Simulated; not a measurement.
The system is PRu.

```xyz
8
Lattice="5.5334 0.0000 0.0000 0.0000 3.1849 0.0000 0.0000 0.0000 6.1313" Properties=species:S:1:pos:R:3 pbc="T T T"
Ru    0.0771    2.3887    1.2699
Ru    5.4562    0.7962    4.8613
Ru    2.8438    2.3887    1.7957
Ru    2.6896    0.7962    4.3356
P     4.4836    2.3887    3.4694
P     1.0497    0.7962    2.6619
P     1.7169    2.3887    5.7275
P     3.8164    0.7962    0.4038
```

The cell is a database's computed one.

```yaml
Program: an electronic-structure code
Task: relaxation of cell and atoms
Functional: PBE
Potentials_or_basis: built-in PAW
Cutoff: "420 eV (not typed: the program's choice for these potentials)"
k_mesh: 5 × 8 × 5
Occupations: fermi-dirac, width 0.05 eV
Spin: no spin polarisation
```

At the start: volume 13.51 Å³/atom.

**Question.** Where does the relaxation end?

**Answer.** It ends after 7 steps and the volume is 13.59 Å³/atom (+0.6 %); space group Pnma (No. 62, to 0.05 Å).

The path:
```csv
step,energy change (eV),largest force (eV/Å),volume (Å³)
1,0.0000,0.1971,108.05
2,-0.0222,0.0997,109.14
3,-0.0245,0.0716,108.92
4,-0.0268,0.0368,108.93
5,-0.0278,0.0147,108.74
6,-0.0280,0.0086,108.74
7,-0.0283,0.0087,108.74
```

Final structure:
```yaml
crystal:
  lattice:
    - [5.55436, 0.00000, 0.00000]
    - [0.00000, 3.15356, 0.00000]
    - [0.00000, 0.00000, 6.20804]
  atoms:
    - { symbol: Ru, position: [0.00972, 0.75000, 0.20617] }
    - { symbol: Ru, position: [0.99028, 0.25000, 0.79383] }
    - { symbol: Ru, position: [0.50972, 0.75000, 0.29383] }
    - { symbol: Ru, position: [0.49028, 0.25000, 0.70617] }
    - { symbol: P, position: [0.80887, 0.75000, 0.56419] }
    - { symbol: P, position: [0.19113, 0.25000, 0.43581] }
    - { symbol: P, position: [0.30887, 0.75000, 0.93581] }
    - { symbol: P, position: [0.69113, 0.25000, 0.06419] }
```

Caveat: the plane-wave basis is chosen anew once the cell has moved, so the energies of steps on either side of that aren't comparable.

Cost: the PBE cell relaxation behind this (8 atoms in its input) took 58 s (wall time) on 4 threads of Arm Neoverse N1, with a peak memory of 0.63 GiB. Command: `dft run input.yaml --threads 4 --pin off --max-ram 11264MiB --backend cpu --events-out ev --progress --plain --runs-dir out`. The host was shared, and the program was a development build.
